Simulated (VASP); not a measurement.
# CdO (Monteponite) (Fm-3m) in VASP: notebook

The runs below take CdO (Monteponite) through single point, with PBEsol.

Everything below comes from runs of VASP 6.6.1. Logs are shortened: lines on timing, memory, paths and dates and some standing lists are left out, and cuts for length are marked.

## (1) The crystal as given

Symmetry: Fm-3m, No. 225, cubic system. Conventional cell: a = 4.699 Å, b = 4.699 Å, c = 4.699 Å, α = 90.00°, β = 90.00°, γ = 90.00°. Around Cd (site symmetry m-3m) lie 6 O at 2.35 Å. O (site symmetry m-3m) has 6 Cd at 2.35 Å as nearest neighbours.

## (2) Single point, PBEsol

File INCAR:

```
SYSTEM = CdO
PREC = Accurate
ENCUT = 520
EDIFF = 1E-6
ISMEAR = 0
SIGMA = 0.05
LREAL = .False.
LASPH = .True.
NELM = 60
ALGO = Normal
ISIF = 2
LWAVE = .False.
LCHARG = .False.
GGA = PS
```

File KPOINTS:

```
regular mesh
0
Gamma
  10 10 10
  0 0 0
```

File POSCAR:

```
CdO
3.3227
    0.000000000000      0.707105667078      0.707105667078
    0.707105667078      0.000000000000      0.707105667078
    0.707105667078      0.707105667078      0.000000000000
Cd O
1 1
Direct
    0.0000000000      0.0000000000      0.0000000000
    0.5000000000      0.5000000000      0.5000000000
```

Potentials or basis: VASP PAW PBE potentials, release 64 (Cd, O).

Command:

```console
$ cat potpaw_PBE.64/Cd/POTCAR potpaw_PBE.64/O/POTCAR > POTCAR
$ mpirun -np 1 vasp_std > vasp.out
```

OUTCAR:

```text
SYSTEM = CdO
   PREC = Accurate
   ENCUT = 520
   EDIFF = 1E-6
   ISMEAR = 0
   LREAL = .False.
   LASPH = .True.
   NELM = 60
   ISIF = 2
   GGA = PS

 ion  position               nearest neighbor table
   1  0.000  0.000  0.000-   2 2.35   2 2.35   2 2.35   2 2.35   2 2.35   2 2.35
   2  0.500  0.500  0.500-   1 2.35   1 2.35   1 2.35   1 2.35   1 2.35   1 2.35

  LATTYP: Found a face centered cubic cell.
 ALAT       =     4.6990000000

  Lattice vectors:

 A1 = (   0.0000000000,   2.3495000000,   2.3495000000)
 A2 = (   2.3495000000,   0.0000000000,   2.3495000000)
 A3 = (   2.3495000000,   2.3495000000,   0.0000000000)

Analysis of symmetry for initial positions (statically):
=====================================================================
 Subroutine PRICEL returns:
 Original cell was already a primitive cell.

 Routine SETGRP: Setting up the symmetry group for a
 face centered cubic supercell.

 Subroutine GETGRP returns: Found 48 space group operations
 (whereof 48 operations were pure point group operations)
 out of a pool of 48 trial point group operations.

The static configuration has the point symmetry O_h .

Analysis of symmetry for dynamics (positions and initial velocities):
=====================================================================
 Subroutine PRICEL returns:
 Original cell was already a primitive cell.

 Routine SETGRP: Setting up the symmetry group for a
 face centered cubic supercell.

 Subroutine GETGRP returns: Found 48 space group operations
 (whereof 48 operations were pure point group operations)
 out of a pool of 48 trial point group operations.

The dynamic configuration has the point symmetry O_h .

 Subroutine INISYM returns: Found 48 space group operations
 (whereof 48 operations are pure point group operations),
 and found     1 'primitive' translations

----------------------------------------------------------------------------------------

                                     Primitive cell

  volume of cell :      25.9392

  direct lattice vectors                    reciprocal lattice vectors
     0.000000000  2.349500000  2.349500000    -0.212811236  0.212811236  0.212811236
     2.349500000  0.000000000  2.349500000     0.212811236 -0.212811236  0.212811236
     2.349500000  2.349500000  0.000000000     0.212811236  0.212811236 -0.212811236

  length of vectors
     3.322694765  3.322694765  3.322694765     0.368599874  0.368599874  0.368599874

  position of ions in fractional coordinates (direct lattice)
     0.000000000  0.000000000  0.000000000
     0.500000000  0.500000000  0.500000000

  ion indices of the primitive-cell ions
   primitive index   ion index
                 1           1
                 2           2

----------------------------------------------------------------------------------------

 KPOINTS: regular mesh

Automatic generation of k-mesh.
 Grid dimensions read from file:
 generate k-points for:   10   10   10

 Generating k-lattice:

  Cartesian coordinates                     Fractional coordinates (reciprocal lattice)
    -0.021281124  0.021281124  0.021281124     0.100000000  0.000000000  0.000000000
     0.021281124 -0.021281124  0.021281124     0.000000000  0.100000000  0.000000000
     0.021281124  0.021281124 -0.021281124     0.000000000  0.000000000  0.100000000

  Length of vectors
     0.036859987  0.036859987  0.036859987

  Shift w.r.t. Gamma in fractional coordinates (k-lattice)
     0.000000000  0.000000000  0.000000000

 Subroutine IBZKPT returns following result:
 ===========================================

 Found     47 irreducible k-points:

 Following reciprocal coordinates:
            Coordinates               Weight
  0.000000  0.000000  0.000000      1.000000
  0.100000  0.000000  0.000000      8.000000
  0.200000  0.000000  0.000000      8.000000
  0.300000  0.000000  0.000000      8.000000
  0.400000  0.000000  0.000000      8.000000
  0.500000  0.000000  0.000000      4.000000
[... 16 lines left out ...]
  0.300000  0.300000  0.000000      6.000000
  0.400000  0.300000  0.000000     24.000000
 [... further k-points ...]
   k-points           NKPTS =     47   k-points in BZ     NKDIM =     47   number of bands    NBANDS=     13
   number of dos      NEDOS =    301   number of ions     NIONS =      2
   total plane-waves  NPLWV =  21952
   dimension x,y,z NGX =    28 NGY =   28 NGZ =   28
   dimension x,y,z NGXF=    56 NGYF=   56 NGZF=   56
   ions per type =               1   1
   NGX,Y,Z   is equivalent  to a cutoff of  14.01, 14.01, 14.01 a.u.
   NGXF,Y,Z  is equivalent  to a cutoff of  28.02, 28.02, 28.02 a.u.
 SYSTEM =  CdO
   PREC   = accura    normal or accurate (medium, high low for compatibility)
   ISTART =      0    job   : 0-new  1-cont  2-samecut
   ICHARG =      2    charge: 1-file 2-atom 10-const
   ISPIN  =      1    spin polarized calculation?
   LNONCOLLINEAR =      F non collinear calculations
   LSORBIT =      F    spin-orbit coupling
   LASPH  =      T    aspherical Exc in radial PAW
   ENCUT  =  520.0 eV  38.22 Ry    6.18 a.u.   6.18  6.18  6.18*2*pi/ulx,y,z
   NELM   =     60;   NELMIN=  2; NELMDL= -5     # of ELM steps
   EDIFF  = 0.1E-05   stopping-criterion for ELM
   LREAL  =      F    real-space projection
   EDIFFG = 0.1E-04   stopping-criterion for IOM
   NSW    =      0    number of steps for IOM
   IBRION =     -1    ionic relax: 0-MD 1-quasi-New 2-CG
   NFREE  =      0    steps in history (QN), initial steepest desc. (CG)
   ISIF   =      2    stress and relaxation
   ISYM   =      2    0-nonsym 1-usesym 2-fastsym
   POTIM  = 0.5000    time-step for ionic-motion
   TEBEG  =    0.0;   TEEND  =   0.0 temperature during run
   PSTRESS=    0.0 pullay stress
   NELECT =      18.0000    total number of electrons
   NUPDOWN=      -1.0000    fix difference up-down
   EMIN   =  10.00;   EMAX   =-10.00  energy-range for DOS
   EFERMI =   0.00;   METHOD = LEGACY
   ISMEAR =     0;   SIGMA  =   0.05  broadening in eV -4-tet -1-fermi 0-gaus
   EFERMI_NEDOS =   21; number of points for ismear=-14 and -15
   IALGO  =     38    algorithm
   IMIX   =      4    mixing-type and parameters
     AMIX     =   0.40;   BMIX     =  1.00
     AMIX_MAG =   1.60;   BMIX_MAG =  1.00
  volume/ion in A,a.u.               =      12.97        87.52
  Fermi-wavevector in a.u.,A,eV,Ry     =   1.449373  2.738918 28.581522  2.100683
  Thomas-Fermi vector in A             =   2.567107
   LORBIT       =      0    0 simple, 1 ext, 2 COOP (PROOUT), +10 PAW based schemes
   GGA     = PS    functional components
   LHFCALC =     F    Hartree Fock is set to
   AEXX    =    0.0000 exact exchange contribution
   IVDW    =     0    specifies the selected vdW correction
   LEPSILON=     F    determine dielectric tensor
   LRPA    =     F    only Hartree local field effects (RPA)
 non-spin polarized calculation
 Gauss-broadening in eV      SIGMA  =   0.05
  energy-cutoff  :      520.00
  volume of cell :       25.94
 maximum number of plane-waves:       725
 NGX is ok and might be reduce to    28
   NGX = 13   NGY = 13   NGZ = 13

 number of electron      18.0000002 magnetization

 Free energy of the ion-electron system (eV)
  ---------------------------------------------------
  ext. energy  EPLUGINS =         0.00000000
  ---------------------------------------------------
  free energy    TOTEN  =        -8.50396563 eV

  energy without entropy =       -8.50382728  energy(sigma->0) =       -8.50389646

 E-fermi :   1.9306     XC(G=0): -11.9635

 val. band max:        1.8851814294   @ k =   0.5000   0.0000   0.0000
 cond. band min:       2.4081922452   @ k =   0.1000   0.0000   0.0000
 fundamental gap:      0.5230108157
 Fermi energy:         1.9306341393

 k-point     1 :       0.0000    0.0000    0.0000
  band No.  band energies     occupation
      1     -15.4410      2.00000
      2      -4.7760      2.00000
      3      -4.7760      2.00000
      4      -4.7760      2.00000
      5      -4.4712      2.00000
      6      -4.4712      2.00000
      7       0.5226      2.00000
      8       0.5226      2.00000
      9       0.5226      2.00000
     10       1.3522      2.00000
     11      16.6511      0.00000
     12      18.7674      0.00000
     13      18.7674      0.00000

 k-point     2 :       0.1000    0.0000    0.0000
  band No.  band energies     occupation
      1     -15.3697      2.00000
      2      -4.8190      2.00000
      3      -4.7598      2.00000
      4      -4.7598      2.00000
      5      -4.5404      2.00000
      6      -4.5404      2.00000
      7      -0.3904      2.00000
      8       0.6641      2.00000
      9       0.6641      2.00000
     10       2.4082      0.00000
     11      15.3866      0.00000
     12      17.9387      0.00000
     13      17.9387      0.00000

 k-point     3 :       0.2000    0.0000    0.0000
  band No.  band energies     occupation
      1     -15.1774      2.00000
      2      -4.9834      2.00000
      3      -4.8847      2.00000
      4      -4.8847      2.00000
      5      -4.5312      2.00000
      6      -4.5312      2.00000
      7      -1.3098      2.00000
      8       1.0180      2.00000
      9       1.0180      2.00000
     10       3.7780      0.00000
     11      13.0762      0.00000
     12      16.4121      0.00000
     13      16.4121      0.00000
[... 305 lines left out ...]
 k-point    23 :       0.3000    0.3000    0.0000
  band No.  band energies     occupation
      1     -14.9171      2.00000
      2      -5.0899      2.00000
      3      -5.0661      2.00000
      4      -4.4124      2.00000
      5      -4.4124      2.00000
      6      -4.2936      2.00000
      7      -1.2370      2.00000
      8       0.0545      2.00000
      9       0.0545      2.00000
     10       5.9134      0.00000
     11      11.3185      0.00000
     12      13.5682      0.00000
     13      15.2722      0.00000

 k-point    24 :       0.4000    0.3000    0.0000
  band No.  band energies     occupation
      1     -14.8197      2.00000
      2      -5.1481      2.00000
      3      -4.8887      2.00000
      4      -4.4869      2.00000
      5      -4.3034      2.00000
      6      -4.1726      2.00000
      7      -1.6118      2.00000
      8      -0.0108      2.00000
      9       0.0598      2.00000
     10       6.2631      0.00000
     11      10.5361      0.00000
     12      12.6256      0.00000
     13      15.0298      0.00000

 [... further k-points ...]

------------------------ aborting loop because EDIFF is reached ----------------------------------------

  FORCE on cell =-STRESS in cart. coord.  units (eV):
  Direction    XX          YY          ZZ          XY          YZ          ZX
  --------------------------------------------------------------------------------------
  -------------------------------------------------------------------------------------
  Total        0.1200869      0.1200869      0.1200869      0.0000000      0.0000000      0.0000000
  in kB        7.4173661      7.4173661      7.4173661      0.0000000      0.0000000      0.0000000
  external PRESSURE =       7.4173661 kB  Pullay stress =       0.0000000 kB

 VOLUME and BASIS-vectors are now :
 -----------------------------------------------------------------------------
  energy-cutoff  :      520.00
  volume of cell :       25.94
      direct lattice vectors                 reciprocal lattice vectors
     0.000000000  2.349500000  2.349500000    -0.212811236  0.212811236  0.212811236
     2.349500000  0.000000000  2.349500000     0.212811236 -0.212811236  0.212811236
     2.349500000  2.349500000  0.000000000     0.212811236  0.212811236 -0.212811236

 POSITION                                       TOTAL-FORCE (eV/Angst)
 -----------------------------------------------------------------------------------
      0.00000      0.00000      0.00000        -0.000000     -0.000000     -0.000000
      2.34950      2.34950      2.34950         0.000000      0.000000      0.000000
 -----------------------------------------------------------------------------------
    total drift:                                0.000000      0.000000      0.000000

  FREE ENERGIE OF THE ION-ELECTRON SYSTEM (eV)
  ---------------------------------------------------
  free  energy   TOTEN  =        -8.5039656339 eV

  energy  without entropy=       -8.5038272818  energy(sigma->0) =       -8.50389646
```

Wall time 12 s (1 thread of Intel Xeon Platinum 8488C (Sapphire Rapids), shared host); peak memory 0.16 GiB.

What came out:

```
Free energy            : -8.5040 eV
Pressure               : 0.7 GPa
Band gap on the k mesh : none (metal or under the smearing width)
```

Caveat: the PAW data sets were made with another functional, which shifts forces and pressure a little; this crystal is a semiconductor, whose small gap the functional closes, so the metal is an error of the method.

(Continued in part 2 of 2.)
